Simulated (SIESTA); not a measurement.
**MgSi under changes of volume**

One of the cells (17.707 Å³/atom); the others are scaled copies at fixed shape and fractional positions:

```
Si Mg
1.0
     5.33040   -1.48281    0.00000
     5.33040    1.48281    0.00000
    -1.65271    0.00000    4.48063
Si Mg
2 2
Direct
  0.34752 0.34752 0.15837
  0.65248 0.65248 0.84163
  0.10579 0.10579 0.31405
  0.89421 0.89421 0.68595
```

The cell comes from a database or a generator and needn't be the stable form of this composition.

```yaml
Program: SIESTA 5.4.2
Functional: LDA
Potentials_or_basis: PseudoDojo 0.4 standard (LDA files)
Basis: DZP (energy shift 0.003 Ry; two zetas on semicore shells)
Grid_cutoff: 800 Ry
Energy_shift: 0.003 Ry
k_mesh: 9 × 9 × 6
Occupations: fermi-dirac, width 0.05 eV
Spin: no spin polarisation
```

```tsv
volume (Å³/atom)	energy over the lowest point (meV/atom)	pressure (GPa)	largest force (eV/Å)
16.645	?	?	?
16.999	2.58	1.9	0.119
17.353	0.00	0.5	0.162
17.707	0.44	-0.8	0.201
18.062	3.60	-2.0	0.237
18.416	9.22	-3.1	0.269
18.770	17.07	-4.0	0.297
```

Q: What does the run at 16.645 Å³/atom give?

A: Energy over the lowest point 8.52 meV/atom; pressure 3.5 GPa; largest force 0.071 eV/Å.

Worked out: A Birch-Murnaghan fit of order 3 (a polynomial in V^(-2/3)) to the other rows has its minimum at 17.48 Å³/atom with B0 = V·E''(V) = 65 GPa and B' = 4.0 at fixed shape and positions, which overstates the stiffness. It gives 8.48 meV/atom at 16.645 Å³/atom, against the run's 8.52, and -dE/dV = 3.5 GPa, against 3.5.

Energies are extrapolated to zero smearing.

Caveats: the basis of atomic orbitals isn't converged, which shifts pressures, moduli and gaps.

Timing: 7 timed runs behind this (LDA single point; inputs of 4 atoms) took 2.4 to 3.4 min of wall time each (median 2.7 min), on one thread of Intel Xeon 6975P-C (Granite Rapids). Launch command of the longest: `siesta < MgSi.fdf > MgSi.out 2>&1`. The hosts were shared, so the times are rough.
